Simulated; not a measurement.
Tl2S: convergence with smearing width

Input of the first run (smearing width 0.3 eV); the others differ in this setting and in those tied to it:

File input.yaml:

```yaml
crystal:
  lattice:
    - [4.05, 0.0, 0.0]
    - [-2.025, 3.5074028853, 0.0]
    - [0.0, 0.0, 6.0633333333]
  atoms:
    - { symbol: Tl, position: [0.6666666667, 0.3333333333, 0.2742] }
    - { symbol: Tl, position: [0.3333333333, 0.6666666667, 0.7258] }
    - { symbol: S, position: [0.0, 0.0, 0.0] }
hamiltonian:
  xc: pbe
  pseudopotentials: { kind: nc }
kpoints:
  mp_grid: { grid: [6, 6, 4] }
scf:
  occupations: { method: cold, width: 0.3 }
output:
  forces: true
  stress: true
  eigenvalues: true
```

Potentials or basis: NC with PseudoDojo standard (PBE files).

Run with:

```sh
$ dft run input.yaml --threads 2 --pin off --max-ram 5632MiB --backend cpu --events-out ev --progress --plain --runs-dir out
```

The cell comes from a database or a generator and needn't be the stable form of this composition.

Hardware: 2 threads of Intel(R) Xeon(R) Processor @ 2.50GHz (Skylake/Cascade Lake), on a shared host.

```
smearing width  energy less the tightest run, at zero smearing (meV/atom)  pressure (GPa)  largest force (eV/Å)  SCF cycles  CPU time (s)  peak memory (GiB)
        0.3 eV                                                      -0.27            3.55                 0.159           7            19               0.43
        0.2 eV                                                      -0.06            3.55                 0.160           8            18               0.43
       0.15 eV                                                      -0.05            3.54                 0.160           8            18               0.43
        0.1 eV                                                      -0.10            3.53                 0.162           8            18               0.43
       0.05 eV                                                      -0.08            3.49                 0.171           7            18               0.43
      0.025 eV                                                      -0.05            3.48                 0.174           8            16               0.43
       0.01 eV                                                      -0.01            3.50                 0.169           7            18               0.43
      0.005 eV                                                       0.00            3.50                 0.169           8            18               0.43
```

Against the tightest run, the energy stays within 1 meV/atom from 0.3 eV on; the pressure stays within 0.1 GPa from 0.3 eV on; the largest force stays within 0.005 eV/Å from 0.05 eV on. Narrower smearing needs a denser k mesh, so at a fixed mesh the narrowest width isn't the most accurate. The tightest run that finished is the yardstick and may itself not be fully converged.

Spin-orbit coupling is left out, which matters for the levels of Tl.
